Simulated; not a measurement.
**C, C2 sheet, C4 slab and more: relaxing cell and atoms, single point and relaxing the atoms, part 1 of 2**

The task, for C, C2 sheet, C4 slab and more: 6 runs in a chain (relaxing cell and atoms, single point and relaxing the atoms).

Program: an electronic-structure code. Level of theory: DFT PBE+D3(BJ), scalar-relativistic, plane waves, PAW. These are calculated values, not measurements.

**Experimental background.**

The room-temperature lattice constants, quoted from earlier experiment, are a = 2.462 Å and c = 6.707 Å [6]. X-ray diffraction on SP-1 graphite powder gives a layer spacing of 3.36 Å [8], within 0.01 Å of half that c. A static calculation should be compared with a shorter c: cooling to low temperature removes roughly 0.04 Å, and zero-point motion accounts for a further small expansion. The in-plane constant hardly changes on cooling.

The interlayer energy scatters widely, partly because its definition varies. Thermal desorption of polyaromatic hydrocarbons gives a binding energy of 52 ± 5 meV per carbon atom, which the source identifies with the interlayer cohesive energy; it derives a cleavage energy of 61 ± 5 meV/atom from this [7]. Earlier results quoted there are 43 ± 5 meV/atom from heats of wetting and 35 meV/atom from the radial deformation of multi-wall nanotubes [7]. All these routes are indirect.

Force microscopy at 22 °C in ambient air gives average cohesion energies of 0.328 ± 0.028 J/m² for normal separation and 0.361 ± 0.014 J/m² for shear; the source suggests that friction may slightly raise the shear value [4]. Earlier measurements on micrometre-sized square mesas, quoted there, gave 0.35 and 0.37 ± 0.01 J/m², while one on much smaller circular mesas was about a third lower [4]. Energies of 0.33 to 0.37 J/m² correspond to roughly 54 to 61 meV per surface atom. They belong beside a calculated cleavage energy, not the slightly smaller cost of removing one layer.

Inelastic x-ray scattering on a single crystallite of a natural flake, with a total resolution of 3 meV, places the E2g LO mode at 196.0 meV and the B2g out-of-plane optical mode at 107.6 meV, both near Γ [3]. The out-of-phase layer mode ZO′ lies at 13.6 and 23.3 meV at 0.16 and 0.4 of the way from Γ to M [3]. Extrapolation to Γ falls about 3 meV below the 15.7 meV quoted from neutron scattering, which the source regards as agreement [3]. The two finite-wavevector points make the more direct test of a calculated dispersion.

For the electronic structure, valence-band photoemission from HOPG shows features near 3.0 eV (2p-π), 6.0 eV (2p-σ+π), 8.0 eV (2p-σ) and 10.0 eV (2s-σ) [9]. These suit comparison with a cross-section-weighted density of states, not with band energies at a single k-point. The C 1s binding energy is 284.4 ± 0.05 eV [2]. Room-temperature absorption at the carbon K edge of HOPG has π* and σ* resonances around 285 and 292 eV [5]; the core hole pulls spectral weight to lower energy than in the ground-state density of empty states.

Ellipsometry on HOPG at 23 K and 543.5 nm gives n = 2.645 ± 0.030 and k = 0.964 ± 0.037 [1]. The source lists literature values from 2.15 to 2.73 for n and from 0.57 to 1.94 for k, so k in particular is poorly settled. These are effective isotropic constants, so neither should be equated with a calculated in-plane component.

Sources

[1] "Ellipsometry with polarisation analysis at cryogenic temperatures inside a vacuum chamber" (2013, arXiv:1307.5879)
[2] "Highly Boron-Doped Graphite and Diamond Synthesized From Adamantane and Ortho-Carborane under High Pressure" (2021, arXiv:2108.04709)
[3] "The phonon dispersion of graphite by inelastic x-ray scattering" (2007, arXiv:0705.2418)
[4] "Direct measurements of interfacial adhesion in 2D materials and van der Waals heterostructures in ambient air" (2020, doi:10.1038/s41467-020-19411-7)
[5] "Defect-induced magnetism in graphite through neutron irradiation" (2014, arXiv:1410.1308)
[6] "Defect topology and annihilation by cooperative cascading movement of atoms in highly neutron irradiated graphite" (2020, arXiv:2002.05975)
[7] "The interlayer cohesive energy of graphite from thermal desorption of polyaromatic hydrocarbons" (2003, arXiv:cond-mat/0308451)
[8] "Reversible Fluorination of Graphene: towards a Two-Dimensional Wide Bandgap Semiconductor" (2010, arXiv:1005.0113)
[9] "Chemical Modification of Graphene Oxide by Nitrogenation: An X-ray Absorption and Emission Spectroscopy Study" (2017, doi:10.1038/srep42235)

The values used for the comparison:

From “The phonon dispersion of graphite by inelastic x-ray scattering”, 2007, arxiv:0705.2418, for a bulk crystal of C: lattice constant a 2.463 Å; lattice constant c 6.711 Å.

How close the calculation comes is told below.

### 1 The system as given

It takes space group P6_3/mmc (No. 194, hexagonal). Conventional cell: a = 2.460 Å, b = 2.460 Å, c = 6.700 Å, α = 90.00°, β = 90.00°, γ = 120.00°. Around C (site symmetry -6m2) lie 3 C at 1.42 Å.

Structure file:

```cif
data_structure
_symmetry_space_group_name_H-M 'P6_3/mmc'
_symmetry_Int_Tables_number 194
_cell_length_a 2.4600
_cell_length_b 2.4600
_cell_length_c 6.7000
_cell_angle_alpha 90.000
_cell_angle_beta 90.000
_cell_angle_gamma 120.000
_cell_volume 35.11
loop_
_atom_site_label
_atom_site_type_symbol
_atom_site_symmetry_multiplicity
_atom_site_Wyckoff_symbol
_atom_site_fract_x
_atom_site_fract_y
_atom_site_fract_z
_atom_site_occupancy
C1 C 2 b 0.00000 0.00000 0.75000 1
C2 C 2 d 0.33333 0.66667 0.75000 1
```

### 2 Relaxing cell and atoms: C, no spin

The input, input.yaml:

```yaml
crystal:
  lattice:
    - [2.46, 0.0, 0.0]
    - [-1.23, 2.1304224933, 0.0]
    - [0.0, 0.0, 6.7]
  atoms:
    - { symbol: C, position: [0.0, 0.0, 0.0] }
    - { symbol: C, position: [0.3333333333, 0.6666666667, 0.0] }
    - { symbol: C, position: [0.0, 0.0, -0.5] }
    - { symbol: C, position: [0.6666666667, 0.3333333333, -0.5] }
scf:
  occupations: { method: gaussian, width: 0.05 }
output:
  forces: true
  stress: true
  write_density: true
  write_potential: true
  elf: true
  volumetric_format: npy
hamiltonian:
  xc: pbe
  dispersion: d3bj
kpoints:
  mp_grid: { grid: [12, 12, 4] }
relax:
  f_tol: 0.003
  max_steps: 60
  cell: { stress_tol: 0.02 }
```

Run with:

```console
$ dft run input.yaml --threads 8 --pin off --max-ram 15360MiB --backend cpu --events-out ev --progress --plain --runs-dir out
```

Log:

```text
Warning: RAYON_NUM_THREADS=8 ignored (pool sized by the plan → 8); use --threads N
Engine: dft, x86_64-unknown-linux-gnu
Pseudopotentials: kind: paw
Pseudopotential: C, paw, valence charge 4, recommended cutoff 420 eV (normal), C.paw
Functional definition: PBE
  parameter kappa = 0.804
  parameter beta = 0.06672455060314922
  exchange = pbe_x(kappa = kappa, mu = beta*pi^2/3)
  correlation = pbe_c(beta = beta)
Crystal: 4 atoms, lattice volume = 35.114 Å³
Basis set: ecut = 420 eV, 665 PW (Γ), exchange–correlation on 36×36×90 points (8 copies of the dense FFT grid, shifted against one another)
Bands: 12, of which v1, the nominal top of the filled ones, is band 8 counted from 1 (7 counted from 0)
Symmetry: 24 space group operations
Space group: P63/mmc (ITA 194), of the structure as read, at distance tolerance 3.3e-5 Å
k-points: 57 of 576
Non-local potential: C, projectors of the file, l = 0: 2, l = 1: 2, l = 2: 1
PAW form: soft (Blöchl's): semilocal exchange-correlation on the pseudo side does not see the compensation charge
PAW one-centre angular grid: C, 110 points (default); XC on 64 Gauss nodes
Initial density: superposition of atomic densities (neutral atoms: chi_scale 0, normalization atom), corrected by the library's trained network
Initial wavefunctions: pseudopotential atomic-orbital guess
Functional: x = pbe(κ = 0.804, μ = 0.2195149727645171), c = pbe(β = 0.06672455060314922)
SCF iter   1: F=—  HF=-1004.331413 eV  |F-HF|=—  |Δ(HF+E_count)|=         —  Δρ=2.55e-3  dr2=1.82e-3  ethr=1.77e-3  ⟨swp⟩=5.8  Hψ=3755  notcnv=0
preconditioner: auto → none  [metal: Δε(μ)=0.005 eV  Ē_g=15.787 eV  σ=0.050 eV  W_gap=0.06  n_scr=4 (ndim 8)  ℏωp=25.1 eV  f_vac=0.002  D(μ)=0.75/eV (n_scr^D=4)  sad-step TF]
SCF iter   2: F=—  HF=-1004.332004 eV  |F-HF|=—  |Δ(HF+E_count)|=   5.91e-4  Δρ=1.53e-3  dr2=7.86e-4  ethr=1.14e-5  ⟨swp⟩=1.9  Hψ=1422  notcnv=0
SCF iter   3: F=—  HF=-1004.332046 eV  |F-HF|=—  |Δ(HF+E_count)|=   4.25e-5  Δρ=2.58e-4  dr2=8.45e-6  ethr=4.91e-6  ⟨swp⟩=2.1  Hψ=1179  notcnv=0
SCF iter   4: F=—  HF=-1004.332058 eV  |F-HF|=—  |Δ(HF+E_count)|=   1.21e-5  Δρ=4.48e-5  dr2=4.91e-7  ethr=5.28e-8  ⟨swp⟩=2.3  Hψ=1089  notcnv=0
iter 5 did not close the SCF: its close was put off for the readings that it lacked (scf_convergence_deferred on its scf_iter line)
SCF iter   5: F=-1004.332059 eV  HF=-1004.332059 eV  |F-HF|=6.46e-9  |Δ(HF+E_count)|=   2.43e-7  Δρ=1.05e-5  dr2=1.87e-8  ethr=3.07e-9  ⟨swp⟩=2.5  Hψ=1141  notcnv=0
SCF iter   6: F=-1004.332059 eV  HF=-1004.332059 eV  |F-HF|=2.42e-10  |Δ(HF+E_count)|=   1.62e-9  Δρ=1.52e-6  dr2=2.54e-10  ethr=1.17e-10  ⟨swp⟩=5.8  Hψ=3991  notcnv=0
SCF 1 converged in 6 iterations: F = -1004.332059 eV  dr2 = 2.54e-10
relax step   1: F+E_penalty+E_count = -1004.33205851 eV  Δ(F+E_penalty+E_count) = +0.000e0 eV  max|allowed force component| = 3.978e-16 eV/Å  Δτ_max = 0.0000 Å  P = +1.856 GPa  Ω = 35.114 Å³  (6 SCF iters, dr2 threshold 1.00e-7 eV, accepted)
Crystal: 4 atoms, lattice volume = 35.299 Å³
Initial density: handed on by an earlier stage of this run
Initial wavefunctions: those handed on with the density
iter 1 solved again at ethr=4.25e-6 eV; its pass at ethr=3.10e-3 eV (dr2=6.80e-4 eV) is discarded
SCF iter   1: F=—  HF=-1004.332845 eV  |F-HF|=—  |Δ(HF+E_count)|=         —  Δρ=1.21e-3  dr2=6.25e-4  ethr=4.25e-6  ⟨swp⟩=1.2  Hψ=4761  notcnv=0
preconditioner: auto → none  [metal: Δε(μ)=0.003 eV  Ē_g=15.718 eV  σ=0.050 eV  W_gap=0.03  n_scr=4 (ndim 8)  ℏωp=25.0 eV  f_vac=0.001  D(μ)=0.75/eV (n_scr^D=4)]
SCF iter   2: F=—  HF=-1004.332599 eV  |F-HF|=—  |Δ(HF+E_count)|=   2.46e-4  Δρ=3.85e-4  dr2=6.25e-5  ethr=3.91e-6  ⟨swp⟩=2.8  Hψ=1148  notcnv=0
SCF iter   3: F=—  HF=-1004.332580 eV  |F-HF|=—  |Δ(HF+E_count)|=   1.86e-5  Δρ=4.87e-5  dr2=3.16e-7  ethr=3.91e-7  ⟨swp⟩=2.3  Hψ=1151  notcnv=0
iter 4 did not close the SCF: its close was put off for the readings that it lacked (scf_convergence_deferred on its scf_iter line)
SCF iter   4: F=-1004.332581 eV  HF=-1004.332581 eV  |F-HF|=1.25e-9  |Δ(HF+E_count)|=   3.60e-7  Δρ=2.47e-6  dr2=9.97e-10  ethr=1.97e-9  ⟨swp⟩=2.3  Hψ=1105  notcnv=0
iter 5 did not close the SCF: its close was put off for the readings that it lacked (scf_convergence_deferred on its scf_iter line)
SCF iter   5: F=-1004.332581 eV  HF=-1004.332581 eV  |F-HF|=0.00e0  |Δ(HF+E_count)|=   1.52e-9  Δρ=4.04e-7  dr2=3.28e-11  ethr=6.23e-12  ⟨swp⟩=2.1  Hψ=1140  notcnv=0
SCF iter   6: F=-1004.332581 eV  HF=-1004.332581 eV  |F-HF|=7.96e-13  |Δ(HF+E_count)|=  1.26e-11  Δρ=8.87e-8  dr2=2.05e-12  ethr=1.00e-12  ⟨swp⟩=4.6  Hψ=3295  notcnv=0
SCF 2 converged in 6 iterations: F = -1004.332581 eV  dr2 = 2.05e-12
relax step   2: F+E_penalty+E_count = -1004.33258075 eV  Δ(F+E_penalty+E_count) = -5.222e-4 eV  max|allowed force component| = 3.423e-16 eV/Å  Δτ_max = 0.0000 Å  P = +0.492 GPa  Ω = 35.299 Å³  energy of the carried Pulay correction = -6.383e-4 eV  (6 SCF iters, dr2 threshold 4.00e-7 eV, accepted)
Crystal: 4 atoms, lattice volume = 35.342 Å³
iter 1 solved again at ethr=3.24e-7 eV; its pass at ethr=3.10e-3 eV (dr2=5.19e-5 eV) is discarded
SCF iter   1: F=—  HF=-1004.332552 eV  |F-HF|=—  |Δ(HF+E_count)|=         —  Δρ=3.68e-4  dr2=5.18e-5  ethr=3.24e-7  ⟨swp⟩=1.2  Hψ=4780  notcnv=0
preconditioner: auto → none  [metal: Δε(μ)=0.003 eV  Ē_g=15.711 eV  σ=0.050 eV  W_gap=0.03  n_scr=4 (ndim 8)  ℏωp=25.0 eV  f_vac=0.000  D(μ)=0.75/eV (n_scr^D=4)]
SCF iter   2: F=—  HF=-1004.332536 eV  |F-HF|=—  |Δ(HF+E_count)|=   1.60e-5  Δρ=1.24e-4  dr2=5.33e-6  ethr=3.24e-7  ⟨swp⟩=2.8  Hψ=1128  notcnv=0
iter 3 did not close the SCF: its close was put off for the readings that it lacked (scf_convergence_deferred on its scf_iter line)
SCF iter   3: F=-1004.332534 eV  HF=-1004.332534 eV  |F-HF|=2.40e-8  |Δ(HF+E_count)|=   1.90e-6  Δρ=1.44e-5  dr2=2.29e-8  ethr=3.33e-8  ⟨swp⟩=2.3  Hψ=1167  notcnv=0
iter 4 did not close the SCF: its close was put off for the readings that it lacked (scf_convergence_deferred on its scf_iter line)
SCF iter   4: F=-1004.332534 eV  HF=-1004.332534 eV  |F-HF|=7.16e-11  |Δ(HF+E_count)|=   2.55e-8  Δρ=1.01e-6  dr2=2.33e-10  ethr=1.43e-10  ⟨swp⟩=2.3  Hψ=1123  notcnv=0
iter 5 did not close the SCF: its close was put off for the readings that it lacked (scf_convergence_deferred on its scf_iter line)
SCF iter   5: F=-1004.332534 eV  HF=-1004.332534 eV  |F-HF|=4.09e-12  |Δ(HF+E_count)|=  1.28e-10  Δρ=1.53e-7  dr2=2.58e-12  ethr=1.46e-12  ⟨swp⟩=2.1  Hψ=1132  notcnv=0
SCF iter   6: F=-1004.332534 eV  HF=-1004.332534 eV  |F-HF|=2.27e-13  |Δ(HF+E_count)|=  4.32e-12  Δρ=2.03e-8  dr2=9.42e-14  ethr=1.00e-12  ⟨swp⟩=4.1  Hψ=2876  notcnv=0
SCF 3 converged in 6 iterations: F = -1004.332534 eV  dr2 = 9.42e-14
relax step   3: F+E_penalty+E_count = -1004.33253381 eV  Δ(F+E_penalty+E_count) = +4.694e-5 eV  max|allowed force component| = 7.309e-16 eV/Å  Δτ_max = 0.0000 Å  P = +0.005 GPa  Ω = 35.342 Å³  energy of the carried Pulay correction = -7.763e-4 eV  (6 SCF iters, dr2 threshold 4.00e-7 eV, accepted)
[... 16 lines left out ...]
relax step   4: F+E_penalty+E_count = -1004.33322295 eV  Δ(F+E_penalty+E_count) = -6.891e-4 eV  max|allowed force component| = 7.216e-16 eV/Å  Δτ_max = 0.0000 Å  P = +0.038 GPa  Ω = 35.342 Å³  stress off target by 4.01e-2 GPa  SCF on the basis re-selected at this cell (its energy is not comparable with the rows above)  (8 SCF iters)
[... 12 lines left out ...]
relax step   5: F+E_penalty+E_count = -1004.33312402 eV  Δ(F+E_penalty+E_count) = +9.892e-5 eV  max|allowed force component| = 4.533e-16 eV/Å  Δτ_max = 0.0000 Å  P = +0.003 GPa  Ω = 35.369 Å³  energy of the carried Pulay correction = -1.021e-4 eV  (6 SCF iters, accepted)
iter 1 solved again at ethr=1.29e-7 eV; its pass at ethr=3.10e-3 eV (dr2=2.07e-5 eV) is discarded
SCF iter   1: F=—  HF=-1004.333201 eV  |F-HF|=—  |Δ(HF+E_count)|=         —  Δρ=5.36e-6  dr2=1.31e-9  ethr=1.29e-7  ⟨swp⟩=3.7  Hψ=5770  notcnv=0
eigensolver tolerance schedule: the retry pair's looser diagonalisation over-reported the residual by 15764.45 of it (diagonalisation noise at 1.91 of the residual, at the tolerance the schedule requests for it); recorded, not acted on — ethr = c·dr2/N_el stays at c = 1.0e-1
SCF iter   2: F=—  HF=-1004.333207 eV  |F-HF|=—  |Δ(HF+E_count)|=   5.93e-6  Δρ=2.64e-6  dr2=2.89e-10  ethr=8.19e-12  ⟨swp⟩=3.3  Hψ=1498  notcnv=0
SCF iter   3: F=—  HF=-1004.333207 eV  |F-HF|=—  |Δ(HF+E_count)|=   2.48e-9  Δρ=2.93e-7  dr2=1.06e-11  ethr=1.81e-12  ⟨swp⟩=2.1  Hψ=1139  notcnv=0
iter 4 did not close the SCF: its close was put off for the readings that it lacked (scf_convergence_deferred on its scf_iter line)
SCF iter   4: F=-1004.333207 eV  HF=-1004.333207 eV  |F-HF|=1.36e-12  |Δ(HF+E_count)|=  1.73e-11  Δρ=8.08e-8  dr2=6.17e-13  ethr=1.00e-12  ⟨swp⟩=1.0  Hψ=684  notcnv=0
iter 5 did not close the SCF: its close was put off for the readings that it lacked (scf_convergence_deferred on its scf_iter line)
SCF iter   5: F=-1004.333207 eV  HF=-1004.333207 eV  |F-HF|=2.27e-13  |Δ(HF+E_count)|=  1.36e-12  Δρ=1.19e-8  dr2=2.30e-14  ethr=1.00e-12  ⟨swp⟩=1.0  Hψ=684  notcnv=0
iter 6 did not close the SCF: its close was put off for the readings that it lacked (scf_convergence_deferred on its scf_iter line)
SCF iter   6: F=-1004.333207 eV  HF=-1004.333207 eV  |F-HF|=0.00e0  |Δ(HF+E_count)|=    0.00e0  Δρ=3.02e-9  dr2=1.17e-15  ethr=1.00e-12  ⟨swp⟩=1.0  Hψ=684  notcnv=0
iter 7 did not close the SCF: its close was put off for the readings that it lacked (scf_convergence_deferred on its scf_iter line)
SCF iter   7: F=-1004.333207 eV  HF=-1004.333207 eV  |F-HF|=2.27e-13  |Δ(HF+E_count)|=    0.00e0  Δρ=9.60e-10  dr2=2.13e-16  ethr=1.00e-12  ⟨swp⟩=1.0  Hψ=684  notcnv=0
SCF iter   8: F=-1004.333207 eV  HF=-1004.333207 eV  |F-HF|=2.27e-13  |Δ(HF+E_count)|=    0.00e0  Δρ=5.07e-10  dr2=5.49e-17  ethr=1.00e-12  ⟨swp⟩=2.2  Hψ=1989  notcnv=0
SCF 6 converged in 8 iterations: F = -1004.333207 eV  dr2 = 5.49e-17
relax step   6: F+E_penalty+E_count = -1004.33320659 eV  Δ(F+E_penalty+E_count) = -8.257e-5 eV  max|allowed force component| = 4.441e-16 eV/Å  Δτ_max = 0.0000 Å  P = +0.005 GPa  Ω = 35.369 Å³  stress off target by 1.02e-2 GPa  SCF on the basis re-selected at this cell (its energy is not comparable with the rows above)  (8 SCF iters)
basis re-selected at this cell: Δ(F+E_penalty+E_count) = -8.257e-5 eV, ΔP = +0.003 GPa vs the last step (what re-selecting the basis moved, of the pressure what is left beyond the Pulay correction that the steps carried, after the strain that the cell walked since its last selection, with what the two solves' SCF thresholds leave and, on support functions, any second-order correction that the steps lacked; it is no measure of the basis error at this ecutwfc). This SCF's stress stands 1.02e-2 GPa from its target on what of the cell is left free (relax.cell.stress_tol is 2.00e-2 GPa) and its largest allowed force component is 4.44e-16 eV/Å (relax.f_tol is 3.00e-3 eV/Å): within both
SCF converged after 8 iterations
Free energy (F): -1004.333207 eV
Harris-Foulkes:  -1004.333207 eV  (|F-HF|=2.27e-13)
Internal energy: -1004.332267 eV  (E = F + TS)
E sigma→0 (E₀):  -1004.332737 eV
Entropy (-TS):   -0.000940 eV (-0.235 meV/atom)
Fermi energy:    6.956804 eV
--- Per-component energies (eV) ---
  E_band       = -34.602479
  E_kinetic    = 363.782419
  E_local      = -612.674330  (includes V_loc(G=0)·N_el)
  E_nonlocal   = 109.221832
  E_hartree    = 185.059256
  E_xc         = -192.076914
  E_vxc        = -237.832172  (∫ρ·V_xc dr)
  E_paw        = -397.379975  (= ΣΔE_a)
  E_vpaw       = -27.218771  (= ΣTr[D̂ρ^β])
  E_aug_tail   = 0.000030  (compensation charges beyond the density's cutoff)
  E_ewald      = -459.640350
  E_disp       = -0.624236  (pairwise vdW)
  E_smearing   = -0.000940  (= −TS)
  E_closure    = 0.000000  (closes the sum)
  Σ components = -1004.333207   (vs F -1004.333207, Δ=0.00e0)
--- Forces (eV/Å), atoms counted from 1 ---
  atom   1  C     -0.00000000    -0.00000000     0.00000000
  atom   2  C      0.00000000     0.00000000    -0.00000000
  atom   3  C     -0.00000000     0.00000000    -0.00000000
  atom   4  C      0.00000000    -0.00000000     0.00000000
  max |Σ_I F_I| component: 7.40e-17 eV/Å
--- Stress (GPa, compression-positive) ---
        0.002627       0.000000       0.000000
        0.000000       0.002627      -0.000000
        0.000000      -0.000000       0.010198
  P = ⅓ Tr σ = 0.0052 GPa (0.052 kbar)
--- Band table (eV; the first three rows and the last of 57) ---
  k-point 0: bands = ["-12.6882", "-12.3917", "-1.5474", "0.4028", "3.9421", "3.9421", "3.9596", "3.9596", "11.2374", "15.3036", "15.3036", "15.3531"]
  k-point 1: bands = ["-12.6471", "-12.4376", "-1.3032", "0.0606", "3.9448", "3.9448", "3.9570", "3.9570", "11.9770", "15.3110", "15.3110", "15.3457"]
  k-point 2: bands = ["-12.5448", "-12.5448", "-0.6676", "-0.6676", "3.9505", "3.9505", "3.9505", "3.9505", "13.8609", "13.8609", "15.3271", "15.3271"]
  k-point 56: bands = ["-5.6192", "-5.6192", "-5.6130", "-5.6130", "-3.5842", "-3.5842", "6.9547", "6.9547", "6.9735", "6.9735", "17.1352", "17.1352"]
--- Relaxed structure (4 steps of the walk, 4 accepted, 2 SCFs on fresh bases) ---
  F+E_penalty+E_count = -1004.33320659 eV   max|allowed force component| = 4.441e-16 eV/Å   (the final SCF, on the basis selected at the relaxed cell)
  cell:  # Å, volume = 35.3685 Å³
    - [2.4650575905702987, -1.6397389220552554e-33, -2.3390393446964672e-33]
    - [-1.2325287952851494, 2.1348024952255384, 3.237512861130061e-34]
    - [-6.337716403976826e-33, -2.692708523969429e-33, 6.720972543710939]
  atoms:
    - { symbol: C, position: [1.3912837781097476e-32, 1.4464210365331617e-32, -7.766450238268645e-37] }
    - { symbol: C, position: [0.3333333333333333, 0.6666666666666667, 7.766450238268637e-37] }
    - { symbol: C, position: [-8.196385873687917e-33, -1.6392771747375834e-32, -0.5] }
    - { symbol: C, position: [0.6666666666666667, 0.3333333333333333, -0.5] }
```

Wall time 3.9 s (8 threads of Intel Xeon Platinum 8259CL at 2.50GHz (Skylake/Cascade Lake), shared host); peak memory 0.39 GiB.

The steps of the relaxation:

```
step  energy from step 1 (eV/cell)  largest force component (eV/Å)  pressure (GPa)  volume (Å³)
   1                        0.0000                          0.0000            1.86        35.11
   2                       -0.0005                          0.0000            0.49        35.30
   3                       -0.0005                          0.0000            0.00        35.34
   4                       -0.0012                          0.0000            0.04        35.34
   5                       -0.0011                          0.0000            0.00        35.37
   6                       -0.0011                          0.0000            0.01        35.37
```

Step 1 is the start. Steps 4, 6 each repeat the geometry before them on a plane-wave basis chosen anew, so the energy can jump there without any move.

|  | before | after | change |
| --- | --- | --- | --- |
| a (Å) | 2.460 | 2.465 | +0.2 % |
| b (Å) | 2.460 | 2.465 | +0.2 % |
| c (Å) | 6.700 | 6.721 | +0.3 % |
| volume (Å³/atom) | 8.78 | 8.84 | +0.7 % |
| shortest distance (Å) | 1.420 | 1.423 | +0.2 % |
| space group (0.01 Å) | P6_3/mmc | P6_3/mmc | same |

Forces and stress were held to the start's 24 operations: a distortion of lower symmetry was not tested.

Density in a lattice plane of the grid's cell (edges 2.47 and 6.72 Å, at 0.000 of the third edge), which holds C.

Ten even steps from ' ' (0.03 e/Å³) to '@' (1.91 e/Å³):
```
####++------++##
----::......::--
..              
                
                
                
..              
----::......::--
####++------++##
@@@@##++==++##@@
####++------++##
----::......::--
..              
                
                
                
..              
----::......::--
####++------++##
@@@@##++==++##@@
```
Columns run along the first of these edges and rows up along the second, over one cell in 8 and 20 even steps from the bottom left corner. Atoms in the plane (fractional): C at (0.00, 1.00), C at (1.00, 0.50).

ELF in the same plane.

Ten even steps from '0' (0.01) to '9' (0.81):
```
26986896
78865688
66533356
21100011
00000000
21100011
66533356
78865688
36986896
04996994
36986896
78865688
66533356
21100011
00000000
21100011
66533356
78865688
26986896
04996994
```
Columns run along the first of these edges and rows up along the second, over one cell in 8 and 20 even steps from the bottom left corner. Atoms in the plane (fractional): C at (0.00, 1.00), C at (1.00, 0.50).

Both are smooth fields of the valence electrons: close to the nuclei they are not physical.

Outside the cores ELF peaks at 0.94 on the C–C line, 0.7 Å from C.

(Continued in part 2 of 2.)
